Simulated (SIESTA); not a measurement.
Crystal: NbRu.

```
Ru Nb
1.0
     3.18400    0.00000    0.00000
     0.00000    3.18400    0.00000
     0.00000    0.00000    3.18400
Ru Nb
1 1
Direct
  0.50000 0.50000 0.50000
  0.00000 0.00000 0.00000
```

```yaml
Program: SIESTA 5.4.2
Task: single point
Functional: PBEsol
Potentials_or_basis: PseudoDojo 0.4 standard (PBEsol files)
Basis: DZP (energy shift 0.003 Ry; two zetas on semicore shells)
Grid_cutoff: 800 Ry
Energy_shift: 0.003 Ry
k_mesh: 8 × 8 × 8
Occupations: fermi-dirac, width 0.05 eV
Spin: no spin polarisation
```

On this cell: pressure -7.4 GPa; largest force zero by symmetry; band gap on the k mesh none (metal or under the smearing width).

The same run follows on a disturbed copy (atoms moved at random, drawn with an rms of 0.05 Å):

```
CELL_PARAMETERS angstrom
3.18400 0.00000 0.00000
0.00000 3.18400 0.00000
0.00000 0.00000 3.18400
ATOMIC_POSITIONS crystal
Ru 0.50359 0.50824 0.50945
Nb 0.00849 0.99990 0.00095
```

Question: What does the disturbed cell give?

Answer: The energy (extrapolated to zero smearing) moves by +1.1 meV/atom; pressure -7.2 GPa; largest force 0.117 eV/Å; band gap on the k mesh none (metal or under the smearing width).

Forces on the atoms (eV/Å):
```
Ru   0.046 -0.076 -0.077
Nb  -0.045  0.076  0.077
```

Caveats: the basis of atomic orbitals isn't converged, which shifts pressures, moduli and gaps.

Time and hardware: of two timed runs behind this (PBEsol single point; inputs of 2 atoms), the shorter needed 2.1 min of wall time and the longer 2.3 min, on one thread of AMD EPYC 7R43 (Zen 3). Launch command of the longer: `siesta < NbRu.fdf > NbRu.out 2>&1`. The hosts were shared with other jobs, which can slow a run.
